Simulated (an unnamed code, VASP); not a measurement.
**One calculation of Mg2Ge, two programs**

run.py

```python
from ase.calculators.vasp import Vasp
from ase.dft.bandgap import bandgap
from ase.io import read

atoms = read('Mg2Ge.cif', primitive_cell=True, subtrans_included=False)
calc = Vasp(
    directory='calc',
    xc='pbe',
    pp='PBE',
    setups='materialsproject',
    prec='Accurate',
    encut=520,
    ediff=1e-06,
    ismear=0,
    sigma=0.05,
    lreal=False,
    lasph=True,
    nelm=60,
    algo='Normal',
    isif=2,
    lwave=False,
    lcharg=False,
    kpts=[7, 7, 7],
    gamma=True,
    nbands=22,
)
atoms.calc = calc

print('energy (eV):', atoms.get_potential_energy())
print('free energy (eV):', atoms.get_potential_energy(force_consistent=True))
print('forces (eV/A):')
print(atoms.get_forces())
print('stress (eV/A^3, Voigt):', atoms.get_stress())
print('Fermi level (eV):', calc.get_fermi_level())
gap, top, bottom = bandgap(calc)
print('band gap (eV):', gap, 'from (spin, k, band)', top, 'to', bottom)
```

Contents of Mg2Ge.cif:

```cif
data_Mg2Ge
_cell_length_a 6.37800000
_cell_length_b 6.37800000
_cell_length_c 6.37800000
_cell_angle_alpha 90.00000000
_cell_angle_beta 90.00000000
_cell_angle_gamma 90.00000000
_space_group_name_H-M_alt 'Fm-3m'
_space_group_name_Hall '-F 4 2 3'
_space_group_IT_number 225
loop_
_space_group_symop_operation_xyz
'x,y,z'
'-x,-y,-z'
'-y,x,z'
'y,-x,-z'
'-x,-y,z'
'x,y,-z'
'y,-x,z'
'-y,x,-z'
'x,-y,-z'
'-x,y,z'
'-y,-x,-z'
'y,x,z'
'-x,y,-z'
'x,-y,z'
'y,x,-z'
'-y,-x,z'
'z,x,y'
'-z,-x,-y'
'z,-y,x'
'-z,y,-x'
'z,-x,-y'
'-z,x,y'
'z,y,-x'
'-z,-y,x'
'-z,x,-y'
'z,-x,y'
'-z,-y,-x'
'z,y,x'
'-z,-x,y'
'z,x,-y'
'-z,y,x'
'z,-y,-x'
'y,z,x'
'-y,-z,-x'
'x,z,-y'
'-x,-z,y'
'-y,z,-x'
'y,-z,x'
'-x,z,y'
'x,-z,-y'
'-y,-z,x'
'y,z,-x'
'-x,-z,-y'
'x,z,y'
'y,-z,-x'
'-y,z,x'
'x,-z,y'
'-x,z,-y'
'x,y+1/2,z+1/2'
'-x,-y+1/2,-z+1/2'
'-y,x+1/2,z+1/2'
'y,-x+1/2,-z+1/2'
'-x,-y+1/2,z+1/2'
'x,y+1/2,-z+1/2'
'y,-x+1/2,z+1/2'
'-y,x+1/2,-z+1/2'
'x,-y+1/2,-z+1/2'
'-x,y+1/2,z+1/2'
'-y,-x+1/2,-z+1/2'
[... 41 lines left out ...]
'-x+1/2,-y,z+1/2'
'x+1/2,y,-z+1/2'
'y+1/2,-x,z+1/2'
'-y+1/2,x,-z+1/2'
'x+1/2,-y,-z+1/2'
'-x+1/2,y,z+1/2'
'-y+1/2,-x,-z+1/2'
'y+1/2,x,z+1/2'
'-x+1/2,y,-z+1/2'
'x+1/2,-y,z+1/2'
'y+1/2,x,-z+1/2'
'-y+1/2,-x,z+1/2'
'z+1/2,x,y+1/2'
'-z+1/2,-x,-y+1/2'
'z+1/2,-y,x+1/2'
'-z+1/2,y,-x+1/2'
'z+1/2,-x,-y+1/2'
'-z+1/2,x,y+1/2'
'z+1/2,y,-x+1/2'
'-z+1/2,-y,x+1/2'
'-z+1/2,x,-y+1/2'
'z+1/2,-x,y+1/2'
'-z+1/2,-y,-x+1/2'
'z+1/2,y,x+1/2'
'-z+1/2,-x,y+1/2'
'z+1/2,x,-y+1/2'
'-z+1/2,y,x+1/2'
'z+1/2,-y,-x+1/2'
'y+1/2,z,x+1/2'
'-y+1/2,-z,-x+1/2'
'x+1/2,z,-y+1/2'
'-x+1/2,-z,y+1/2'
'-y+1/2,z,-x+1/2'
'y+1/2,-z,x+1/2'
'-x+1/2,z,y+1/2'
'x+1/2,-z,-y+1/2'
'-y+1/2,-z,x+1/2'
'y+1/2,z,-x+1/2'
'-x+1/2,-z,-y+1/2'
'x+1/2,z,y+1/2'
'y+1/2,-z,-x+1/2'
'-y+1/2,z,x+1/2'
'x+1/2,-z,y+1/2'
'-x+1/2,z,-y+1/2'
'x+1/2,y+1/2,z'
'-x+1/2,-y+1/2,-z'
'-y+1/2,x+1/2,z'
'y+1/2,-x+1/2,-z'
'-x+1/2,-y+1/2,z'
'x+1/2,y+1/2,-z'
'y+1/2,-x+1/2,z'
'-y+1/2,x+1/2,-z'
'x+1/2,-y+1/2,-z'
'-x+1/2,y+1/2,z'
'-y+1/2,-x+1/2,-z'
'y+1/2,x+1/2,z'
'-x+1/2,y+1/2,-z'
'x+1/2,-y+1/2,z'
'y+1/2,x+1/2,-z'
'-y+1/2,-x+1/2,z'
'z+1/2,x+1/2,y'
'-z+1/2,-x+1/2,-y'
'z+1/2,-y+1/2,x'
'-z+1/2,y+1/2,-x'
'z+1/2,-x+1/2,-y'
'-z+1/2,x+1/2,y'
'z+1/2,y+1/2,-x'
'-z+1/2,-y+1/2,x'
'-z+1/2,x+1/2,-y'
'z+1/2,-x+1/2,y'
'-z+1/2,-y+1/2,-x'
'z+1/2,y+1/2,x'
'-z+1/2,-x+1/2,y'
'z+1/2,x+1/2,-y'
'-z+1/2,y+1/2,x'
'z+1/2,-y+1/2,-x'
'y+1/2,z+1/2,x'
'-y+1/2,-z+1/2,-x'
'x+1/2,z+1/2,-y'
'-x+1/2,-z+1/2,y'
'-y+1/2,z+1/2,-x'
'y+1/2,-z+1/2,x'
'-x+1/2,z+1/2,y'
'x+1/2,-z+1/2,-y'
'-y+1/2,-z+1/2,x'
'y+1/2,z+1/2,-x'
'-x+1/2,-z+1/2,-y'
'x+1/2,z+1/2,y'
'y+1/2,-z+1/2,-x'
'-y+1/2,z+1/2,x'
'x+1/2,-z+1/2,y'
'-x+1/2,z+1/2,-y'
loop_
_atom_site_label
_atom_site_type_symbol
_atom_site_symmetry_multiplicity
_atom_site_Wyckoff_symbol
_atom_site_fract_x
_atom_site_fract_y
_atom_site_fract_z
_atom_site_occupancy
Ge1 Ge 4 a 0.0000000000 0.0000000000 0.0000000000 1
Mg1 Mg 8 c 0.2500000000 0.2500000000 0.7500000000 1
```

The input input.yaml:

```yaml
crystal:
  lattice:
    - [0.0, 3.189, 3.189]
    - [3.189, 0.0, 3.189]
    - [3.189, 3.189, 0.0]
  atoms:
    - { symbol: Ge, position: [0.0, 0.0, 0.0] }
    - { symbol: Mg, position: [0.75, 0.75, 0.75] }
    - { symbol: Mg, position: [0.25, 0.25, 0.25] }
hamiltonian:
  xc: pbe
  pseudopotentials: { kind: paw }
kpoints:
  mp_grid: { grid: [7, 7, 7] }
scf:
  occupations: { method: gaussian, width: 0.05 }
output:
  forces: true
  stress: true
  eigenvalues: true
```

Alike in both runs: task single point; functional PBE; k mesh 7 × 7 × 7; occupations gaussian, width 0.05 eV; no spin polarisation.

|  | VASP | unnamed code |
| --- | --- | --- |
| version | VASP 6.6.1 | unnamed code |
| potentials or method | VASP PAW PBE potentials, release 64 (Ge_d, Mg_pv) | unnamed-code PAW |
| plane-wave cutoff (eV) | 520 | 420 |
| valence electrons in the cell | 30 | 34 |

The unnamed code gave:

| Property | Result |
| --- | --- |
| gap on the k mesh at the Fermi level (eV) | 0.28 |
| least direct gap on the mesh (eV) | 1.06 |
| pressure (GPa) | 1.0 |

Q: What did VASP give for the same quantities?

A: gap on the k mesh at the Fermi level (eV): 0.28; least direct gap on the mesh (eV): 1.06; pressure (GPa): 1.1.

The functional is the same, so the differences come from potentials, cutoffs and numerics. The two sets of potentials don't hold the same shells in valence.

Caveats: an odd mesh through Γ misses points on the zone boundary, where band edges often lie (VASP); odd divisions of the mesh miss points on the zone boundary, where band edges often lie, so the gap on the mesh can be too wide (unnamed code).

Time and hardware:

- unnamed code: 0.63 s of wall time on 2 threads of an Intel Xeon Platinum 8488C (Sapphire Rapids), started by `dft run input.yaml --threads 2 --pin off --max-ram 5632MiB --backend cpu --events-out ev --progress --plain --runs-dir out`.

Each time is that of a single run on a shared host, so it is rough. A time includes anything else that the run computed. The unnamed code was a development build.
